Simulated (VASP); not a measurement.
# SiRu (Pm-3m) in VASP: reference runs

How does SiRu come out in PBE? The cell is run as given and disturbed.

All numbers are computed with VASP 6.6.1; they aren't measurements. Logs are shortened: lines on timing, memory, paths and dates and some standing lists are left out, and cuts for length are marked.

**1. The structure**

It takes space group Pm-3m (No. 221, cubic). The conventional cell has a = 2.916 Å, b = 2.916 Å, c = 2.916 Å, α = 90.00°, β = 90.00°, γ = 90.00°. Ru (site symmetry m-3m) has 8 Si at 2.53 Å as nearest neighbours. Si (site symmetry m-3m) has 8 Ru at 2.53 Å as nearest neighbours.

The cell comes from a database or a generator and needn't be the stable form of this composition.

**2. Single point, PBE**

INCAR

```
PREC = Accurate ; ENCUT = 520
EDIFF = 1E-7 ; ISMEAR = -1
SIGMA = 0.05 ; LREAL = F
LASPH = T ; NELM = 100
ALGO = Normal ; ISIF = 2
LWAVE = F ; LCHARG = F
GGA = PE ; NBANDS = 16
```

KPOINTS

```
Automatic mesh
0
Gamma
  9 9 9
```

POSCAR

```
SiRu
1.0
    2.9161240700      0.0000000000      0.0000000000
    0.0000000000      2.9161240700      0.0000000000
    0.0000000000      0.0000000000      2.9161240700
Ru Si
1 1
Direct
    0.0000000000      0.0000000000      0.0000000000
    0.5000000000      0.5000000000      0.5000000000
```

Potentials or basis: VASP PAW PBE potentials, release 64 (Ru_pv, Si).

On the command line:

```
$ cat potpaw_PBE.64/Ru_pv/POTCAR potpaw_PBE.64/Si/POTCAR > POTCAR
$ mpirun -np 1 vasp_std > vasp.out
```

OUTCAR:

```text
PREC = Accurate
   ENCUT = 520
   EDIFF = 1E-7
   ISMEAR = -1
   LREAL = F
   LASPH = T
   NELM = 100
   ISIF = 2
   GGA = PE

 ion  position               nearest neighbor table
   1  0.000  0.000  0.000-   2 2.53   2 2.53   2 2.53   2 2.53   2 2.53   2 2.53   2 2.53   2 2.53

   2  0.500  0.500  0.500-   1 2.53   1 2.53   1 2.53   1 2.53   1 2.53   1 2.53   1 2.53   1 2.53

  LATTYP: Found a simple cubic cell.
 ALAT       =     2.9161240700

  Lattice vectors:

 A1 = (   2.9161240700,   0.0000000000,   0.0000000000)
 A2 = (   0.0000000000,   2.9161240700,   0.0000000000)
 A3 = (   0.0000000000,   0.0000000000,   2.9161240700)

Analysis of symmetry for initial positions (statically):
=====================================================================
 Subroutine PRICEL returns:
 Original cell was already a primitive cell.

 Routine SETGRP: Setting up the symmetry group for a
 simple cubic supercell.

 Subroutine GETGRP returns: Found 48 space group operations
 (whereof 48 operations were pure point group operations)
 out of a pool of 48 trial point group operations.

The static configuration has the point symmetry O_h .

Analysis of symmetry for dynamics (positions and initial velocities):
=====================================================================
 Subroutine PRICEL returns:
 Original cell was already a primitive cell.

 Routine SETGRP: Setting up the symmetry group for a
 simple cubic supercell.

 Subroutine GETGRP returns: Found 48 space group operations
 (whereof 48 operations were pure point group operations)
 out of a pool of 48 trial point group operations.

The dynamic configuration has the point symmetry O_h .

 Subroutine INISYM returns: Found 48 space group operations
 (whereof 48 operations are pure point group operations),
 and found     1 'primitive' translations

----------------------------------------------------------------------------------------

                                     Primitive cell

  volume of cell :      24.7981

  direct lattice vectors                    reciprocal lattice vectors
     2.916124070  0.000000000  0.000000000     0.342920938  0.000000000  0.000000000
     0.000000000  2.916124070  0.000000000     0.000000000  0.342920938  0.000000000
     0.000000000  0.000000000  2.916124070     0.000000000  0.000000000  0.342920938

  length of vectors
     2.916124070  2.916124070  2.916124070     0.342920938  0.342920938  0.342920938

  position of ions in fractional coordinates (direct lattice)
     0.000000000  0.000000000  0.000000000
     0.500000000  0.500000000  0.500000000

  ion indices of the primitive-cell ions
   primitive index   ion index
                 1           1
                 2           2

----------------------------------------------------------------------------------------

 KPOINTS: Automatic mesh

Automatic generation of k-mesh.
 Grid dimensions read from file:
 generate k-points for:    9    9    9

 Generating k-lattice:

  Cartesian coordinates                     Fractional coordinates (reciprocal lattice)
     0.038102326  0.000000000  0.000000000     0.111111111  0.000000000  0.000000000
     0.000000000  0.038102326  0.000000000     0.000000000  0.111111111  0.000000000
     0.000000000  0.000000000  0.038102326     0.000000000  0.000000000  0.111111111

  Length of vectors
     0.038102326  0.038102326  0.038102326

  Shift w.r.t. Gamma in fractional coordinates (k-lattice)
     0.000000000  0.000000000  0.000000000

 Subroutine IBZKPT returns following result:
 ===========================================

 Found     35 irreducible k-points:

 Following reciprocal coordinates:
            Coordinates               Weight
  0.000000  0.000000  0.000000      1.000000
  0.111111  0.000000  0.000000      6.000000
  0.222222  0.000000  0.000000      6.000000
  0.333333  0.000000  0.000000      6.000000
  0.444444  0.000000  0.000000      6.000000
  0.111111  0.111111  0.000000     12.000000
[... 27 lines left out ...]
  0.444444  0.444444  0.333333     24.000000
  0.444444  0.444444  0.444444      8.000000
   k-points           NKPTS =     35   k-points in BZ     NKDIM =     35   number of bands    NBANDS=     16
   number of dos      NEDOS =    301   number of ions     NIONS =      2
   total plane-waves  NPLWV =  13824
   dimension x,y,z NGX =    24 NGY =   24 NGZ =   24
   dimension x,y,z NGXF=    48 NGYF=   48 NGZF=   48
   ions per type =               1   1
   NGX,Y,Z   is equivalent  to a cutoff of  13.68, 13.68, 13.68 a.u.
   NGXF,Y,Z  is equivalent  to a cutoff of  27.36, 27.36, 27.36 a.u.
 SYSTEM =  unknown system
   PREC   = accura    normal or accurate (medium, high low for compatibility)
   ISTART =      0    job   : 0-new  1-cont  2-samecut
   ICHARG =      2    charge: 1-file 2-atom 10-const
   ISPIN  =      1    spin polarized calculation?
   LNONCOLLINEAR =      F non collinear calculations
   LSORBIT =      F    spin-orbit coupling
   LASPH  =      T    aspherical Exc in radial PAW
   ENCUT  =  520.0 eV  38.22 Ry    6.18 a.u.   5.42  5.42  5.42*2*pi/ulx,y,z
   NELM   =    100;   NELMIN=  2; NELMDL= -5     # of ELM steps
   EDIFF  = 0.1E-06   stopping-criterion for ELM
   LREAL  =      F    real-space projection
   EDIFFG = 0.1E-05   stopping-criterion for IOM
   NSW    =      0    number of steps for IOM
   IBRION =     -1    ionic relax: 0-MD 1-quasi-New 2-CG
   NFREE  =      0    steps in history (QN), initial steepest desc. (CG)
   ISIF   =      2    stress and relaxation
   ISYM   =      2    0-nonsym 1-usesym 2-fastsym
   POTIM  = 0.5000    time-step for ionic-motion
   TEBEG  =    0.0;   TEEND  =   0.0 temperature during run
   PSTRESS=    0.0 pullay stress
   NELECT =      18.0000    total number of electrons
   NUPDOWN=      -1.0000    fix difference up-down
   EMIN   =  10.00;   EMAX   =-10.00  energy-range for DOS
   EFERMI =   0.00;   METHOD = LEGACY
   ISMEAR =    -1;   SIGMA  =   0.05  broadening in eV -4-tet -1-fermi 0-gaus
   EFERMI_NEDOS =   21; number of points for ismear=-14 and -15
   IALGO  =     38    algorithm
   IMIX   =      4    mixing-type and parameters
     AMIX     =   0.40;   BMIX     =  1.00
     AMIX_MAG =   1.60;   BMIX_MAG =  1.00
  volume/ion in A,a.u.               =      12.40        83.67
  Fermi-wavevector in a.u.,A,eV,Ry     =   1.471272  2.780301 29.451737  2.164642
  Thomas-Fermi vector in A             =   2.586428
   LORBIT       =      0    0 simple, 1 ext, 2 COOP (PROOUT), +10 PAW based schemes
   GGA     = PE    functional components
   LHFCALC =     F    Hartree Fock is set to
   AEXX    =    0.0000 exact exchange contribution
   IVDW    =     0    specifies the selected vdW correction
   LEPSILON=     F    determine dielectric tensor
   LRPA    =     F    only Hartree local field effects (RPA)
 non-spin polarized calculation
  energy-cutoff  :      520.00
  volume of cell :       24.80
 maximum number of plane-waves:       691
 NGX is ok and might be reduce to    24
   NGX = 11   NGY = 11   NGZ = 11

 number of electron      18.0000002 magnetization

 Free energy of the ion-electron system (eV)
  ---------------------------------------------------
  ext. energy  EPLUGINS =         0.00000000
  ---------------------------------------------------
  free energy    TOTEN  =       -15.89412492 eV

  energy without entropy =      -15.89105230  energy(sigma->0) =      -15.89258861

 E-fermi :  13.5112     XC(G=0): -13.2477

 val. band max:       13.4733842361   @ k =   0.4444   0.4444   0.3333
 cond. band min:      13.6661787367   @ k =   0.4444   0.4444   0.4444
 fundamental gap:      0.1927945006
 Fermi energy:        13.5112095083

 k-point     1 :       0.0000    0.0000    0.0000
  band No.  band energies     occupation
      1     -29.4307      2.00000
      2     -29.4307      2.00000
      3     -29.4307      2.00000
      4       0.2361      2.00000
      5       8.3015      2.00000
      6       8.3015      2.00000
[... 8 lines left out ...]
     15      24.4281      0.00000
     16      25.0202      0.00000

 k-point     2 :       0.1111    0.0000    0.0000
  band No.  band energies     occupation
      1     -29.4641      2.00000
      2     -29.4277      2.00000
      3     -29.4277      2.00000
      4       0.4772      2.00000
      5       8.3103      2.00000
      6       8.4000      2.00000
[... 8 lines left out ...]
     15      24.4328      0.00000
     16      25.8903      0.00000

 k-point     3 :       0.2222    0.0000    0.0000
  band No.  band energies     occupation
      1     -29.5481      2.00000
      2     -29.4203      2.00000
      3     -29.4203      2.00000
      4       1.1766      2.00000
      5       8.0458      2.00000
      6       8.6661      2.00000
[... 8 lines left out ...]
     15      24.4358      0.00000
     16      28.2184      0.00000

 k-point     4 :       0.3333    0.0000    0.0000
  band No.  band energies     occupation
      1     -29.6425      2.00000
      2     -29.4117      2.00000
      3     -29.4117      2.00000
      4       2.2663      2.00000
      5       7.0304      2.00000
      6       9.0044      2.00000
[... 8 lines left out ...]
     15      24.4362      0.00000
     16      25.8495      0.00000

 k-point     5 :       0.4444    0.0000    0.0000
  band No.  band energies     occupation
      1     -29.7034      2.00000
      2     -29.4062      2.00000
      3     -29.4062      2.00000
      4       3.5913      2.00000
      5       5.5648      2.00000
      6       9.2519      2.00000
[... 8 lines left out ...]
     15      23.6709      0.00000
     16      24.0378      0.00000

 k-point     6 :       0.1111    0.1111    0.0000
  band No.  band energies     occupation
      1     -29.4626      2.00000
      2     -29.4593      2.00000
      3     -29.4248      2.00000
      4       0.7119      2.00000
      5       8.4007      2.00000
      6       8.4323      2.00000
[... 8 lines left out ...]
     15      24.4331      0.00000
     16      26.4756      0.00000

 k-point     7 :       0.2222    0.1111    0.0000
  band No.  band energies     occupation
      1     -29.5446      2.00000
      2     -29.4529      2.00000
      3     -29.4173      2.00000
      4       1.3905      2.00000
      5       8.1611      2.00000
      6       8.6879      2.00000
[... 8 lines left out ...]
     15      24.6155      0.00000
     16      27.2508      0.00000

 k-point     8 :       0.3333    0.1111    0.0000
  band No.  band energies     occupation
      1     -29.6384      2.00000
      2     -29.4439      2.00000
      3     -29.4088      2.00000
      4       2.4384      2.00000
      5       7.1394      2.00000
      6       9.0446      2.00000
[... 8 lines left out ...]
     15      24.8628      0.00000
     16      25.1290      0.00000

 k-point     9 :       0.4444    0.1111    0.0000
  band No.  band energies     occupation
      1     -29.6989      2.00000
      2     -29.4380      2.00000
      3     -29.4033      2.00000
      4       3.6700      2.00000
      5       5.7606      2.00000
      6       9.3625      2.00000
[... 8 lines left out ...]
     15      23.9614      0.00000
     16      24.4344      0.00000
[... 381 lines left out ...]
 k-point    30 :       0.4444    0.3333    0.2222
  band No.  band energies     occupation
      1     -29.6603      2.00000
      2     -29.5949      2.00000
      3     -29.4964      2.00000
      4       4.4610      2.00000
      5       7.3345      2.00000
      6       7.7098      2.00000
[... 8 lines left out ...]
     15      24.2136      0.00000
     16      24.4349      0.00000

 k-point    31 :       0.4444    0.4444    0.2222
  band No.  band energies     occupation
      1     -29.6526      2.00000
      2     -29.6518      2.00000
      3     -29.4901      2.00000
      4       4.6234      2.00000
      5       7.4409      2.00000
      6       7.5627      2.00000
[... 8 lines left out ...]
     15      23.6462      0.00000
     16      24.4345      0.00000

 k-point    32 :       0.3333    0.3333    0.3333
  band No.  band energies     occupation
      1     -29.5958      2.00000
      2     -29.5891      2.00000
      3     -29.5891      2.00000
      4       4.5393      2.00000
      5       7.3917      2.00000
      6       7.3917      2.00000
[... 8 lines left out ...]
     15      22.3452      0.00000
     16      24.4347      0.00000

 k-point    33 :       0.4444    0.3333    0.3333
  band No.  band energies     occupation
      1     -29.6485      2.00000
      2     -29.5861      2.00000
      3     -29.5821      2.00000
      4       4.9721      2.00000
      5       7.0567      2.00000
      6       7.0683      2.00000
[... 8 lines left out ...]
     15      22.6709      0.00000
     16      24.4343      0.00000

 k-point    34 :       0.4444    0.4444    0.3333
  band No.  band energies     occupation
      1     -29.6411      2.00000
      2     -29.6404      2.00000
      3     -29.5771      2.00000
      4       5.3389      2.00000
      5       6.7911      2.00000
      6       6.8367      2.00000
[... 8 lines left out ...]
     15      21.6904      0.00000
     16      24.4333      0.00000

 k-point    35 :       0.4444    0.4444    0.4444
  band No.  band energies     occupation
      1     -29.6340      2.00000
      2     -29.6331      2.00000
      3     -29.6331      2.00000
      4       5.9824      2.00000
      5       6.4517      2.00000
      6       6.4517      2.00000
[... 8 lines left out ...]
     15      20.5882      0.00000
     16      24.4306      0.00000

------------------------ aborting loop because EDIFF is reached ----------------------------------------

  FORCE on cell =-STRESS in cart. coord.  units (eV):
  Direction    XX          YY          ZZ          XY          YZ          ZX
  --------------------------------------------------------------------------------------
  -------------------------------------------------------------------------------------
  Total        0.8871518      0.8871518      0.8871518      0.0000000     -0.0000000      0.0000000
  in kB       57.3179326     57.3179326     57.3179326      0.0000000     -0.0000000      0.0000000
  external PRESSURE =      57.3179326 kB  Pullay stress =       0.0000000 kB

 VOLUME and BASIS-vectors are now :
 -----------------------------------------------------------------------------
  energy-cutoff  :      520.00
  volume of cell :       24.80
      direct lattice vectors                 reciprocal lattice vectors
     2.916124070  0.000000000  0.000000000     0.342920938  0.000000000  0.000000000
     0.000000000  2.916124070  0.000000000     0.000000000  0.342920938  0.000000000
     0.000000000  0.000000000  2.916124070     0.000000000  0.000000000  0.342920938

 POSITION                                       TOTAL-FORCE (eV/Angst)
 -----------------------------------------------------------------------------------
      0.00000      0.00000      0.00000         0.000000      0.000000      0.000000
      1.45806      1.45806      1.45806         0.000000      0.000000      0.000000
 -----------------------------------------------------------------------------------
    total drift:                                0.000000      0.000000      0.000000

  FREE ENERGIE OF THE ION-ELECTRON SYSTEM (eV)
  ---------------------------------------------------
  free  energy   TOTEN  =       -15.8941249172 eV

  energy  without entropy=      -15.8910523012  energy(sigma->0) =      -15.89258861
```

It took 6.8 s on 1 thread of Intel Xeon 6975P-C (Granite Rapids), shared host; peak memory 0.13 GiB.

Results:

| Property | Result |
| --- | --- |
| Free energy | -15.8941 eV |
| Pressure | 5.7 GPa |
| Band gap on the k mesh | none (metal or under the smearing width) |

**3. Single point, PBE (atoms moved at random, drawn with an rms of 0.05 Å)**

INCAR

```
  PREC = Accurate
  ENCUT = 520
  EDIFF = 1E-7
  ISMEAR = -1
  SIGMA = 0.05
  LREAL = False
  LASPH = True
  NELM = 60
  ALGO = Normal
  ISIF = 2
  LWAVE = False
  LCHARG = False
  GGA = PE
  NBANDS = 16
```

KPOINTS is that of step 2.

POSCAR

```
SiRu
1.0
    2.9161240700      0.0000000000      0.0000000000
    0.0000000000      2.9161240700      0.0000000000
    0.0000000000      0.0000000000      2.9161240700
Ru Si
1 1
Direct
   -0.0067620000     -0.0127270000     -0.0075110000
    0.4961870000      0.5127190000      0.5097410000
```

Potentials or basis: VASP PAW PBE potentials, release 64 (Ru_pv, Si).

On the command line:

```
$ cat potpaw_PBE.64/Ru_pv/POTCAR potpaw_PBE.64/Si/POTCAR > POTCAR
$ mpirun -np 1 vasp_std > vasp.out
```

It took 48 s on 1 thread of Intel Xeon 6975P-C (Granite Rapids), shared host; peak memory 0.25 GiB.

It converged, with:

```
Free energy            : -15.8734 eV
Pressure               : 6.5 GPa
Largest force          : 0.467 eV/Å
Band gap on the k mesh : none (metal or under the smearing width)
```

Forces on the atoms (eV/Å):
```
Ru   0.045  0.383  0.262
Si  -0.045 -0.383 -0.262
```

Stress tensor (GPa, compression positive):
```
6.58 0.17 0.12
0.17 6.40 1.00
0.12 1.00 6.50
```

Levels at points of the mesh, in eV from the Fermi level:
```csv
k point,band 5,band 6,band 7,band 8,band 9,band 10,band 11,band 12,band 13,band 14
"(0.00, 0.00, 0.00)",-5.24,-5.24,-1.03,-1.01,-0.99,2.59,2.59,2.61,9.32,9.35
```
